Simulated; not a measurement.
**Defect calculation, host ZrS$_{2}$**

Theory: DFT PBE, scalar-relativistic, plane waves, PAW. Settings: 420 eV cutoff, 2×2×2 k-mesh, shifted by half a step, Gaussian smearing of 0.01 eV, collinear spin in charge 0 alone.

Host crystal, relaxed:

```yaml
crystal:
  lattice:
    - [3.68521, 0.00000, 0.00000]
    - [-1.84260, 3.19148, 0.00000]
    - [0.00000, 0.00000, 6.75791]
  atoms:
    - { symbol: Zr, position: [0.00000, 0.00000, 0.00000] }
    - { symbol: S, position: [0.66667, 0.33333, 0.78568] }
    - { symbol: S, position: [0.33333, 0.66667, 0.21432] }
```

Supercell of 27 atoms, rows in host cell vectors: -2 -1 -1; 1 2 -1; 1 -1 -1. Atoms relax at the host's cell from a start displaced at random by 0.06 Å near the defect, so other minima may exist. The cell is small, so energies carry finite-size errors of tenths of an eV. The host's Kohn–Sham gap is 1.14 eV. Atoms are taken from and returned to the elements' standard states. Charged cells are corrected for image charges with the computed static dielectric tensor (mean 36.6) and aligned with the host's potential at far atoms (alignment terms reach 0.24 eV; the program doubts the alignment in some charges, where it is up to 0.24 eV). No band-filling term is added, and the Fermi level counts from the host's valence band top.

Starting moments were lost in some runs.

The defect is an interstitial at (0.000, 0.000, 0.500) of the host cell.

| charge | E_f at the valence band top (eV) | over the neutral state (eV) | moment (μB) | largest move (Å) | atoms near the site |
| --- | --- | --- | --- | --- | --- |
| 0 | -1.62 | 0.00 | 0.00 | 0.85 | 1 Zr at 1.95 Å, 1 S at 2.77 Å, 2 S at 2.78 Å, 3 S at 3.28 Å |
| -1 | -1.65 | -0.03 | 0.00 | 0.85 | 1 Zr at 1.95 Å, 3 S at 2.76 Å, 3 S at 3.28 Å |

Among the charges computed the stable one is -1 at the valence band top and stays so across the gap. In charge 0 the extra carrier would gain by moving to a band edge of the host, so it isn't bound in the gap. In charge 0 the cell has partly filled bands: a level of the defect may be part filled, the carrier may sit in the host's bands, or levels may cross between the k points, so transitions that involve it are doubtful. Without the alignment that the program doubts, the level (0/-1) would lie at 0.21 eV, inside the gap, so these runs don't decide whether the defect changes charge there. Other sites of the defect weren't tried.

Question: Which element is it? Judge by the nearest distance in charge 0 and covalent radii.
A. F
B. Pt
C. Tl
D. Hf
E. K

Answer: A. The nearest neighbour is Zr at 1.95 Å, and the summed covalent radii with Zr are 2.32 Å for F, 3.50 Å for Hf, 3.78 Å for K, 3.11 Å for Pt, 3.20 Å for Tl, so F fits best. Bonds can miss such sums by a tenth of an ångström or more.

Time and hardware: 6 of the runs behind this (inputs of 2 to 32 atoms) took 3.8 s to 13 min of wall time each (median 18 s), on 1 to 10 threads of various AMD EPYC, Arm Neoverse and Intel Xeon processors (where recorded). Of these: PBE single point (27 atoms), 9.1 s on 4 threads; PBE relaxation (2 runs, 28 atoms), 99 s to 13 min each on 4 threads. Launch command of the longest: `dft run input.yaml --threads 4 --pin off --max-ram 10240MiB --backend cpu --events-out ev --progress --plain --runs-dir out`. This isn't a like-for-like benchmark. Some machines were shared with other jobs. The program was a development build.
